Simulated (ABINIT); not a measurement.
A run of ABINIT 10.8.3 (patched build) is set up as follows.

Contents of run.abi:

```
# Pseudopotentials
pp_dirpath "./"
pseudos "O.GGA_PBE-JTH.xml, Li.GGA_PBE-JTH.xml"

# Structure
acell 3*1.0
rprim
     5.0486036529     0.0000000000     0.0000000000
     0.0000000000     5.0486036529     0.0000000000
     0.0000000000     0.0000000000     4.0286731100
ntypat 2
znucl 8 3
natom 2
typat 1 2
xred
     0.5000000000     0.5000000000     0.5000000000
     0.0000000000     0.0000000000     0.0000000000
chkprim 0
chksymtnons 0
tolsym 1.0e-6

# Plane-wave basis
ecut 23.0
pawecutdg 45.0
pawxcdev 0

# k points
kptopt 1
ngkpt 10 10 12
nshiftk 1
shiftk 0.0 0.0 0.0

# Exchange and correlation
ixc 11
vdw_xc 7

# Bands and occupations
nband 9
occopt 3
tsmear 0.05 eV

# SCF cycle
nstep 100
tolvrs 1.0e-9

# Output
iomode 3
prtwf 0
prtden 0
prteig 0
prtebands 0
enunit 1

# Relaxation
ionmov 22
ntime 60
tolmxf 0.0002
optcell 2
dilatmx 1.08
ecutsm 0.5
```

Potentials or basis: JTH PAW PBE v2.0.

Launch:

```sh
$ abinit run.abi > log 2>&1
```

(1) Estimate the band gap on the k mesh.

(2) Estimate the relaxed cell.

(3) Estimate the space group after relaxing (to 0.05 Å).

Answers

(1) none (metal or under the smearing width).

(2) a = 2.655 Å, b = 2.655 Å, c = 2.014 Å, α = 90.00°, β = 90.00°, γ = 90.00°.

(3) P4/mmm (No. 123).

Caveat: an odd number of electrons without spin polarisation forces a metal; a magnetic or distorted state may lie lower.

Cost: a run of the PBE+D3(BJ) cell relaxation behind this (2 atoms in its input) took 1.8 min (wall time) on one thread of Arm Neoverse V1. The host was shared with other jobs, which can slow a run.
